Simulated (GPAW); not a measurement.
# SiO2 (R32) in GPAW: further runs, part 3 of 3

GPAW 26.7.0. Earlier steps stand in the parts before.

### 5 Single point, optB88-vdW

run.py

```python
from ase.dft.bandgap import bandgap
from ase.io import read, write
from gpaw import GPAW, PW

atoms = read('POSCAR')

calc = GPAW(mode=PW(800),
            xc={'name': 'optB88-vdW', 'backend': 'libvdwxc'},
            kpts={'size': (4, 4, 4), 'gamma': True},
            occupations={'name': 'fermi-dirac', 'width': 0.05},
            nbands=43,
            convergence={'density': 1e-05, 'energy': 1e-05},
            maxiter=150,
            legacy_gpaw=True,
            txt='gpaw.txt')
atoms.calc = calc
energy = atoms.get_potential_energy()
forces = atoms.get_forces()
calc.write('gs.gpw')
write('result.traj', atoms)
print(f'Energy: {energy:.6f} eV')
print('Forces (eV/A):')
print(forces.round(4))
print('Fermi level:', round(calc.get_fermi_level(), 4), 'eV')
print(f'Gap: {bandgap(calc)[0]:.4f} eV, direct: {bandgap(calc, direct=True)[0]:.4f} eV')
```

POSCAR

```
SiO2
1.0
    3.9755720963      2.2952976200      2.6165425814
   -3.9755720963      2.2952976200      2.6165425814
    0.0000000000     -4.5905952400      2.6165425814
Si O
3 6
Direct
    0.2843290800      0.5000000000      0.7156709200
    0.5000000000      0.7156709200      0.2843290800
    0.7156709200      0.2843290800      0.5000000000
    0.3335183350      0.6664816650      0.0000000000
    0.6664816650      0.0000000000      0.3335183350
    0.0000000000      0.3335183350      0.6664816650
    0.6905117700      0.5000000000      0.3094882300
    0.5000000000      0.3094882300      0.6905117700
    0.3094882300      0.6905117700      0.5000000000
```

Potentials or basis: GPAW PAW data sets (gpaw-data 1.2.1), pw.

Started as:

```bash
$ OMP_NUM_THREADS=1 python run.py
```

gpaw.txt:

```text
___ ___ ___ _ _ _
 |   |   |_  | | | |
 | | | | | . | | | |
 |__ |  _|___|_____|  26.7.0
 |___|_|

Input parameters:
  convergence: {density: 1e-05,
                energy: 1e-05}
  kpts: {gamma: True,
         size: (4, 4, 4)}
  maxiter: 150
  mode: {ecut: 800.0,
         name: pw}
  nbands: 43
  occupations: {name: fermi-dirac,
                width: 0.05}
  xc: {backend: libvdwxc,
       name: optB88-vdW}

System changes: positions, numbers, cell, pbc, initial_charges, initial_magmoms

Initialize ...

species:
  Si:
    name:    Silicon
    Z:       14.0
    valence: 4
    core:    10
    charge:  0.0  # [|e|]
    compensation charges:
      type: gauss
      rc: 0.33  # [Å]
      lmax: 2
    cutoffs:
      filter: 1.86  # [Å]
      core: 2.06  # [Å]
    projectors
    | kind |    occ | energy [eV] | rcut [Å] |
    |------|--------|-------------|----------|
    |   3s |  2.000 |     -10.812 |    1.058 |
    |   3p |  2.000 |      -4.081 |    1.058 |
    |    s |        |      16.399 |    1.058 |
    |    p |        |      23.130 |    1.058 |
    |    d |        |       0.000 |    1.058 |

    Using partial waves for Si as LCAO basis

  O:
    name:    Oxygen
    Z:       8.0
    valence: 6
    core:    2
    charge:  0.0  # [|e|]
    compensation charges:
      type: gauss
      rc: 0.21  # [Å]
      lmax: 2
[... 103 lines left out ...]

           Si  O
        O       Si
         Si  O
                   O
        O

Atomic positions and initial magnetic moments

Positions:
   0 Si    -0.857415   -1.485087    3.924814    ( 0.0000,  0.0000,  0.0000)
   1 Si    -0.857415    1.485087    3.924814    ( 0.0000,  0.0000,  0.0000)
   2 Si     1.714831    0.000000    3.924814    ( 0.0000,  0.0000,  0.0000)
   3 O     -1.323720    2.295298    2.616543    ( 0.0000,  0.0000,  0.0000)
   4 O      2.649646   -0.001274    2.616543    ( 0.0000,  0.0000,  0.0000)
   5 O     -1.325926   -2.294024    2.616543    ( 0.0000,  0.0000,  0.0000)
   6 O      0.757393    1.311844    3.924814    ( 0.0000,  0.0000,  0.0000)
   7 O      0.757393   -1.311844    3.924814    ( 0.0000,  0.0000,  0.0000)
   8 O     -1.514787    0.000000    3.924814    ( 0.0000,  0.0000,  0.0000)

Unit cell:
           periodic     x           y           z      points  spacing
  1. axis:    yes    3.975572    2.295298    2.616543    35     0.1479
  2. axis:    yes   -3.975572    2.295298    2.616543    35     0.1479
  3. axis:    yes    0.000000   -4.590595    2.616543    35     0.1479

  Lengths:   5.283925   5.283925   5.283925
  Angles:   97.595668  97.595668  97.595668

Effective grid spacing dv^(1/3) = 0.1495

iter:   1  -131.596957
iter:   2  -129.042143   -1.47  -0.70
iter:   3  -121.361985   -0.55  -0.75
iter:   4  -121.431344   -2.11  -1.29
iter:   5  -121.466033   -2.87  -1.55
iter:   6  -121.461530   -3.79  -2.53
iter:   7  -121.461593   -5.05  -2.96
iter:   8  -121.461584c  -5.95  -3.46
iter:   9  -121.461582c  -6.68  -3.96
iter:  10  -121.461582c  -8.39c -4.65
iter:  11  -121.461582c  -9.19c -5.04c

Converged after 11 iterations.

Dipole moment: (0.000000, 0.000000, -0.000000) |e|*Ang

Energy contributions relative to reference atoms: (reference = -35904.146557)

Kinetic:       +107.205567
Potential:      -99.494773
External:        +0.000000
XC:            -130.464649
Entropy (-ST):   -0.000000
Local:           +1.292273
SIC:             +0.000000
--------------------------
Free energy:   -121.461582
Extrapolated:  -121.461582

Non-local optB88 correlation energy: 9.041090
Semilocal GGA_X_OPTB88_VDW+LDA_C_PW energy: -649.714130
(Not including atomic contributions)
Showing only first 2 kpts
 Kpt  Band  Eigenvalues  Occupancy
  0    22     -1.15496    2.00000
  0    23     -0.81329    2.00000
  0    24      4.77585    0.00000
  0    25      8.27537    0.00000

  1    22     -1.23483    2.00000
  1    23     -0.92281    2.00000
  1    24      5.67250    0.00000
  1    25      7.92301    0.00000

Fermi level: 0.27857

Gap: 5.589 eV
Transition (v -> c):
  (s=0, k=0, n=23, [0.00, 0.00, 0.00]) -> (s=0, k=0, n=24, [0.00, 0.00, 0.00])
No difference between direct/indirect transitions

Forces in eV/Ang:
  0 Si    0.03975    0.06885   -0.00000
  1 Si    0.03975   -0.06885   -0.00000
  2 Si   -0.07950    0.00000    0.00000
  3 O    -0.53587   -0.00000    0.00000
  4 O     0.26793    0.46408    0.00000
  5 O     0.26793   -0.46408   -0.00000
  6 O     0.33656    0.58294    0.00000
  7 O     0.33656   -0.58294    0.00000
  8 O    -0.67312    0.00000    0.00000

Writing to gs.gpw (mode='')
```

Run time: 63 s. Hardware: 1 thread of Arm Neoverse V2, shared host; peak memory 0.4 GiB.

Results:

```yaml
Free_energy: -121.4616 eV
Largest_force: 0.673 eV/Å
Band_gap_on_the_k_mesh: 5.59 eV, direct
```

Forces in eV/Å, atoms in the order of the input:
```
Si   0.040  0.069  0.000
Si   0.040 -0.069  0.000
Si  -0.080  0.000  0.000
O   -0.536  0.000  0.000
O    0.268  0.464  0.000
O    0.268 -0.464  0.000
O    0.337  0.583  0.000
O    0.337 -0.583  0.000
O   -0.673  0.000  0.000
```

Levels at points of the mesh, in eV from the valence-band top:
```
           k point  band 20  band 21  band 22  band 23  band 24  band 25  band 26  band 27  band 28  band 29
(0.00, 0.00, 0.00)    -0.81    -0.81    -0.34    -0.34     0.00     5.59     9.09     9.43     9.63     9.63
(0.50, 0.00, 0.00)    -1.05    -0.84    -0.78    -0.27    -0.04     7.29     7.56     8.94     9.70    10.51
(0.50, 0.50, 0.00)    -1.01    -0.95    -0.79    -0.44    -0.15     7.83     8.56     8.74     9.19     9.80
(0.50, 0.50, 0.50)    -1.00    -0.97    -0.97    -0.76    -0.76     8.41     8.99     9.59     9.59    10.07
```

Caveat: with rounded positions the older calculator's symmetry can spoil forces and stress; the PAW data sets were made with another functional, which shifts forces and pressure a little.

### 6 Single point, PBEsol

Edit run.py of step 5 so:

```diff
@@ -2,3 +2,6 @@
 from ase.io import read, write
-from gpaw import GPAW, PW
+from ase.units import GPa
+from gpaw import GPAW, PW, setup_paths
+
+setup_paths.insert(0, '.')
 
@@ -7,3 +10,3 @@
 calc = GPAW(mode=PW(800),
-            xc={'name': 'optB88-vdW', 'backend': 'libvdwxc'},
+            xc='PBEsol',
             kpts={'size': (4, 4, 4), 'gamma': True},
@@ -13,3 +16,2 @@
             maxiter=150,
-            legacy_gpaw=True,
             txt='gpaw.txt')
@@ -18,2 +20,3 @@
 forces = atoms.get_forces()
+stress = atoms.get_stress()
 calc.write('gs.gpw')
@@ -23,2 +26,3 @@
 print(forces.round(4))
+print('Stress (GPa):', (stress / GPa).round(3))
 print('Fermi level:', round(calc.get_fermi_level(), 4), 'eV')
```

POSCAR is that of step 5.

Potentials or basis: PAW data sets generated in the run's folder for this functional, pw.

Started as:

```bash
$ gpaw-setup -f PBEsol O Si
$ OMP_NUM_THREADS=1 python run.py
```

gpaw.txt:

```text
__  _  _
 | _ |_)|_||  |
 |__||  | ||/\| - 26.7.0

Input parameters:
  mode=PW(ecut=800.0),
  convergence={'density': 1e-05, 'energy': 1e-05},
  kpts=MonkhorstPack(size=(4, 4, 4), gamma=True),
  maxiter=150,
  nbands=43,
  occupations=Occupations(name='fermi-dirac', width=0.05),
  xc=XC(name='PBEsol')

Diagonalizing LCAO Hamiltonian
Converting LCAO to pw mode

           Si  O
        O       Si
         Si  O
                   O
        O

Atoms  # Å, Bohr magnetons
|   | symbol |         x |         y |        z |    initial magnetic moments |
|---|--------|-----------|-----------|----------|-----------------------------|
| 0 |     Si | -0.857415 | -1.485087 | 3.924814 | ( 0.0000,  0.0000,  0.0000) |
| 1 |     Si | -0.857415 |  1.485087 | 3.924814 | ( 0.0000,  0.0000,  0.0000) |
| 2 |     Si |  1.714831 |  0.000000 | 3.924814 | ( 0.0000,  0.0000,  0.0000) |
| 3 |      O | -1.323720 |  2.295298 | 2.616543 | ( 0.0000,  0.0000,  0.0000) |
| 4 |      O |  2.649646 | -0.001274 | 2.616543 | ( 0.0000,  0.0000,  0.0000) |
| 5 |      O | -1.325926 | -2.294024 | 2.616543 | ( 0.0000,  0.0000,  0.0000) |
| 6 |      O |  0.757393 |  1.311844 | 3.924814 | ( 0.0000,  0.0000,  0.0000) |
| 7 |      O |  0.757393 | -1.311844 | 3.924814 | ( 0.0000,  0.0000,  0.0000) |
| 8 |      O | -1.514787 |  0.000000 | 3.924814 | ( 0.0000,  0.0000,  0.0000) |

Unit cell  # Å
| periodic |         x |         y |        z |  lengths |    angles |
|----------|-----------|-----------|----------|----------|-----------|
|      yes |  3.975572 |  2.295298 | 2.616543 | 5.283925 | 97.595668 |
|      yes | -3.975572 |  2.295298 | 2.616543 | 5.283925 | 97.595668 |
|      yes |  0.000000 | -4.590595 | 2.616543 | 5.283925 | 97.595668 |
[... 150 lines left out ...]
|iter:   6| |  -74.385722 | -3.75 | -2.30 |
|iter:   7| |  -74.385830 | -5.45 | -3.00 |
|iter:   8| |  -74.385850c| -6.60 | -3.39 |
|iter:   9| |  -74.385850c| -8.07c| -4.24 |
|iter:  10| |  -74.385850c| -8.15c| -4.87 |
|iter:  11| |  -74.385850c| -9.10c| -5.65c|

Converged in 11 steps
Energy contributions relative to reference atoms: (reference = -35818.891749)

Energy contributions:
  Kinetic:          92.159898
  Coulomb:         -86.510718
  Zero:              1.246016
  External:          0.000000
  Xc:              -81.281046
  Entropy:          -0.000000
  Spinorbit:         0.000000
  ----------------------------
  Free energy:     -74.385850
  Extrapolated:    -74.385850

dipole moment: (0.000000, -0.000000, -21.913774)  # |e|*Ang

Fermi level: 0.652
Eigenvalues  # (at kpt = [0.000, 0.000, 0.000])
| band index |      eig [eV] | occ [0-2] |
|------------|---------------|-----------|
|          0 |       -19.919 |     2.000 |
|        ... |               |           |
|         16 |        -2.406 |     2.000 |
|         17 |        -2.406 |     2.000 |
|         18 |        -2.356 |     2.000 |
|         19 |        -1.464 |     2.000 |
|         20 |        -1.464 |     2.000 |
|         21 |        -0.998 |     2.000 |
[... 8 lines left out ...]
|         30 |         9.538 |     0.000 |
|         31 |        10.438 |     0.000 |
|        ... |               |           |
|         42 |        14.931 |     0.000 |

Gap: 5.776 eV
Transition (v -> c):
  (s=0, k=0, n=23, [0.00, 0.00, 0.00]) -> (s=0, k=0, n=24, [0.00, 0.00, 0.00])
No difference between direct/indirect transitions

Forces  # eV/Ang
|        x |        y |        z |
|----------|----------|----------|
|  0.11883 |  0.20582 |  0.00000 |  # Si   0
|  0.11883 | -0.20582 |  0.00000 |  # Si   1
| -0.23766 |  0.00000 |  0.00000 |  # Si   2
| -0.42118 | -0.00000 |  0.00000 |  # O    3
|  0.21059 |  0.36475 | -0.00000 |  # O    4
|  0.21059 | -0.36475 | -0.00000 |  # O    5
|  0.28144 |  0.48747 |  0.00000 |  # O    6
|  0.28144 | -0.48747 | -0.00000 |  # O    7
| -0.56288 | -0.00000 |  0.00000 |  # O    8

Stress tensor  # eV/Ang^3
|         x |         y |         z |
|-----------|-----------|-----------|
| -0.029269 | -0.000000 | -0.000000 |
| -0.000000 | -0.029269 | -0.000000 |
| -0.000000 | -0.000000 | -0.030920 |

# Writing to gs.gpw (mode='')
```

stdout:

```text
Energy: -74.385850 eV
Forces (eV/A):
[[ 0.1188  0.2058  0.    ]
 [ 0.1188 -0.2058  0.    ]
 [-0.2377  0.      0.    ]
 [-0.4212 -0.      0.    ]
 [ 0.2106  0.3648 -0.    ]
 [ 0.2106 -0.3648 -0.    ]
 [ 0.2814  0.4875  0.    ]
 [ 0.2814 -0.4875 -0.    ]
 [-0.5629 -0.      0.    ]]
Stress (GPa): [-4.689 -4.689 -4.954 -0.    -0.    -0.   ]
Fermi level: 0.6519 eV
Gap: 5.7756 eV, direct: 5.7756 eV
```

Wall time 75 s (1 thread of Arm Neoverse V2, shared host); peak memory 0.31 GiB.

What came out:

```
Free energy            : -74.3859 eV
Pressure               : 4.8 GPa
Largest force          : 0.563 eV/Å
Band gap on the k mesh : 5.78 eV, direct
```

Forces in eV/Å, atoms in the order of the input:
```
Si   0.119  0.206  0.000
Si   0.119 -0.206  0.000
Si  -0.238  0.000  0.000
O   -0.421  0.000  0.000
O    0.211  0.365  0.000
O    0.211 -0.365  0.000
O    0.281  0.487  0.000
O    0.281 -0.487  0.000
O   -0.563  0.000  0.000
```

As with any semilocal functional, this PBEsol gap is likely too small.

### 7 The runs side by side

| level | potentials or basis | older calculator (legacy_gpaw) | gap on the mesh (eV) | pressure (GPa) | largest force (eV/Å) |
| --- | --- | --- | --- | --- | --- |
| PBE | GPAW PAW data sets (gpaw-data 1.2.1), pw | - | 5.76 | 6.8 | 0.72 |
| RPBE | the program's PAW data sets (release 1.2.1) made for this functional, pw | - | 5.85 | 9.2 | 0.91 |
| vdW-DF2 | GPAW PAW data sets (gpaw-data 1.2.1), pw | - | 5.26 | - | 0.75 |
| optB88-vdW | GPAW PAW data sets (gpaw-data 1.2.1), pw | yes | 5.59 | - | 0.67 |
| PBEsol | PAW data sets generated in the run's folder for this functional, pw | - | 5.78 | 4.8 | 0.56 |

Alike in all rows: task single point; no spin polarisation; cell as given; k mesh 4 × 4 × 4; cutoff (eV) 800; smearing fermi-dirac 0.05 eV.

Caveats: the PAW data sets were made with another functional, which shifts forces and pressure a little (some runs); with rounded positions the older calculator's symmetry can spoil forces and stress (some runs).

Total energies depend on the potentials used, so only differences within one code and one set of settings carry meaning.
